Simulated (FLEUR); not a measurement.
# AlP (F-43m) in FLEUR: further runs, part 2 of 2

FLEUR MaX-R8.1 (later development tree). The steps go on from the part before.

### 3 Equation of state, PBE, 19.03 Å³/atom (volume scaled by 0.94)

Changes to inp.xml since step 2:

```diff
@@ -6,9 +6,6 @@
    <calculationSetup>
-      <cutoffs Kmax="4.73" Gmax="14.7" GmaxXC="14.7" numbands="0"/>
+      <cutoffs Kmax="4.9" Gmax="15.2" GmaxXC="15.2" numbands="0"/>
       <scfLoop itmax="60" minDistance="0.00001" maxIterBroyd="15" imix="Anderson" alpha="0.05" precondParam="0.0" spinf="2.0" sdNocoIR="T"/>
-      <coreElectrons ctail="F" frcor="F" kcrel="0" coretail_lmax="0"/>
-      <xcFunctional name="LibXC" relativisticCorrections="F">
-         <LibXCName exchange="mgga_x_scan" correlation="mgga_c_scan"/>
-         <AuxGGA exchange="117" correlation="130"/>
-      </xcFunctional>
+      <coreElectrons ctail="T" frcor="F" kcrel="0" coretail_lmax="0"/>
+      <xcFunctional name="pbe" relativisticCorrections="F"/>
       <magnetism jspins="1"/>
@@ -16,3 +13,3 @@
       <expertModes spex="0" secvar="F"/>
-      <geometryOptimization l_f="F" forcealpha="1.0" forcemix="BFGS" epsdisp="0.00001" epsforce="0.00001"/>
+      <geometryOptimization l_f="F" forcealpha="1.0" forcemix="BFGS" epsdisp="0.0005" epsforce="0.0002"/>
       <ldaU l_linMix="F" mixParam="0.05" spinf="1.0"/>
@@ -27,3 +24,3 @@
       <xi:include xmlns:xi="http://www.w3.org/2001/XInclude" href="sym.xml"> </xi:include>
-      <bulkLattice scale="1.0">
+      <bulkLattice scale="0.9795861087">
          <bravaisMatrix>
@@ -37,3 +34,3 @@
       <species name="Phosphorous (P)" element="P" atomicNumber="15">
-         <mtSphere radius="2.07" gridPoints="685" logIncrement="0.017"/>
+         <mtSphere radius="2.0" gridPoints="685" logIncrement="0.017"/>
          <atomicCutoffs lmax="8" lnonsphr="6"/>
@@ -52,3 +49,3 @@
       <species name="Aluminum (Al)" element="Al" atomicNumber="13">
-         <mtSphere radius="2.07" gridPoints="685" logIncrement="0.017"/>
+         <mtSphere radius="2.0" gridPoints="685" logIncrement="0.017"/>
          <atomicCutoffs lmax="8" lnonsphr="6"/>
```

Potentials or basis: all-electron, FLAPW.

Run with:

```bash
$ inpgen -f crystal.txt -profile fastHighL
$ # inp.xml edited to the form shown
$ fleur_MPI
```

It converged, with:

```yaml
Free_energy: -15917.6760 eV
Band_gap_on_the_k_mesh: 1.44 eV, indirect (least direct gap 3.68 eV)
Valence_electrons_inside_the_program's_atomic_spheres: P 8.91; Al 8.96 (radii P 2.0, Al 2.0 bohr)
```

### 4 Equation of state, PBE, 19.44 Å³/atom (volume scaled by 0.96)

Changes to inp.xml since step 3:

```diff
@@ -24,3 +24,3 @@
       <xi:include xmlns:xi="http://www.w3.org/2001/XInclude" href="sym.xml"> </xi:include>
-      <bulkLattice scale="0.9795861087">
+      <bulkLattice scale="0.9864848297">
          <bravaisMatrix>
```

Run with:

```bash
$ inpgen -f crystal.txt -profile fastHighL
$ # inp.xml edited to the form shown
$ fleur_MPI
```

It converged, with:

- Free energy: -15917.7165 eV
- Band gap on the k mesh: 1.49 eV, indirect (least direct gap 3.68 eV)
- Valence electrons inside the program's atomic spheres: P 8.89; Al 8.94 (radii P 2.0, Al 2.0 bohr)

### 5 Equation of state, PBE, 19.84 Å³/atom (volume scaled by 0.98)

Changes to inp.xml since step 4:

```diff
@@ -24,3 +24,3 @@
       <xi:include xmlns:xi="http://www.w3.org/2001/XInclude" href="sym.xml"> </xi:include>
-      <bulkLattice scale="0.9864848297">
+      <bulkLattice scale="0.9932883884">
          <bravaisMatrix>
```

Run with:

```bash
$ inpgen -f crystal.txt -profile fastHighL
$ # inp.xml edited to the form shown
$ fleur_MPI
```

It converged, with:

| Quantity | Value |
| --- | --- |
| Free energy | -15917.7455 eV |
| Band gap on the k mesh | 1.53 eV, indirect (least direct gap 3.52 eV) |
| Valence electrons inside the program's atomic spheres | P 8.87; Al 8.92 (radii P 2.0, Al 2.0 bohr) |

### 6 Equation of state, PBE, 20.25 Å³/atom

Changes to inp.xml since step 5:

```diff
@@ -24,3 +24,3 @@
       <xi:include xmlns:xi="http://www.w3.org/2001/XInclude" href="sym.xml"> </xi:include>
-      <bulkLattice scale="0.9932883884">
+      <bulkLattice scale="1.0000000000">
          <bravaisMatrix>
```

Potentials or basis: all-electron, FLAPW.

Run with:

```bash
$ inpgen -f crystal.txt -profile fastHighL
$ # inp.xml edited to the form shown
$ fleur_MPI
```

The run converged. Its results:

```
Free energy                                           : -15917.7640 eV
Band gap on the k mesh                                : 1.57 eV, indirect (least direct gap 3.34 eV)
Valence electrons inside the program's atomic spheres : P 8.86; Al 8.91 (radii P 2.0, Al 2.0 bohr)
```

### 7 Equation of state, PBE, 20.65 Å³/atom (volume scaled by 1.02)

Changes to inp.xml since step 6:

```diff
@@ -24,3 +24,3 @@
       <xi:include xmlns:xi="http://www.w3.org/2001/XInclude" href="sym.xml"> </xi:include>
-      <bulkLattice scale="1.0000000000">
+      <bulkLattice scale="1.0066227096">
          <bravaisMatrix>
```

Run with:

```bash
$ inpgen -f crystal.txt -profile fastHighL
$ # inp.xml edited to the form shown
$ fleur_MPI
```

The run converged. Its results:

```
Free energy                                           : -15917.7731 eV
Band gap on the k mesh                                : 1.61 eV, indirect (least direct gap 3.18 eV)
Valence electrons inside the program's atomic spheres : P 8.84; Al 8.89 (radii P 2.0, Al 2.0 bohr)
```

### 8 Equation of state, PBE, 21.06 Å³/atom (volume scaled by 1.04)

Changes to inp.xml since step 7:

```diff
@@ -24,3 +24,3 @@
       <xi:include xmlns:xi="http://www.w3.org/2001/XInclude" href="sym.xml"> </xi:include>
-      <bulkLattice scale="1.0066227096">
+      <bulkLattice scale="1.0131594038">
          <bravaisMatrix>
```

Run with:

```bash
$ inpgen -f crystal.txt -profile fastHighL
$ # inp.xml edited to the form shown
$ fleur_MPI
```

It converged, with:

- Free energy: -15917.7736 eV
- Band gap on the k mesh: 1.65 eV, indirect (least direct gap 3.01 eV)
- Valence electrons inside the program's atomic spheres: P 8.83; Al 8.88 (radii P 2.0, Al 2.0 bohr)

### 9 Equation of state, PBE, 21.46 Å³/atom (volume scaled by 1.06)

Changes to inp.xml since step 8:

```diff
@@ -24,3 +24,3 @@
       <xi:include xmlns:xi="http://www.w3.org/2001/XInclude" href="sym.xml"> </xi:include>
-      <bulkLattice scale="1.0131594038">
+      <bulkLattice scale="1.0196128224">
          <bravaisMatrix>
```

Potentials or basis: all-electron, FLAPW.

Run with:

```bash
$ inpgen -f crystal.txt -profile fastHighL
$ # inp.xml edited to the form shown
$ fleur_MPI
```

It converged, with:

| Property | Result |
| --- | --- |
| Free energy | -15917.7663 eV |
| Band gap on the k mesh | 1.68 eV, indirect (least direct gap 2.85 eV) |
| Valence electrons inside the program's atomic spheres | P 8.81; Al 8.87 (radii P 2.0, Al 2.0 bohr) |

### 10 Equation of state, PBE

Potentials or basis: all-electron, FLAPW.

This step only gathers the single runs of the series.

What came out:

| Item | Value |
| --- | --- |
| Equilibrium volume | 20.88 Å³/atom |
| Bulk modulus | 82 GPa |
| Pressure derivative of the bulk modulus | 4.1 |

Energy against volume, from the lowest point:
```
volume (Å³/atom)  energy (meV/atom)
          19.031              48.79
          19.436              28.53
          19.841              14.05
          20.246               4.79
          20.651               0.25
          21.056               0.00
          21.461               3.61
```

PBE usually gives volumes a little too large and moduli too small. Zero-point motion and thermal expansion aren't in these numbers.

### 11 Comparison with measurements

Step 2. A measured gap of AlP is 2.505 eV (indirect; 4.2 K; a printed reference work, data compilation); the calculated 1.91 eV misses it by -0.60 eV. The value is that of SCAN, without temperature or zero-point motion.
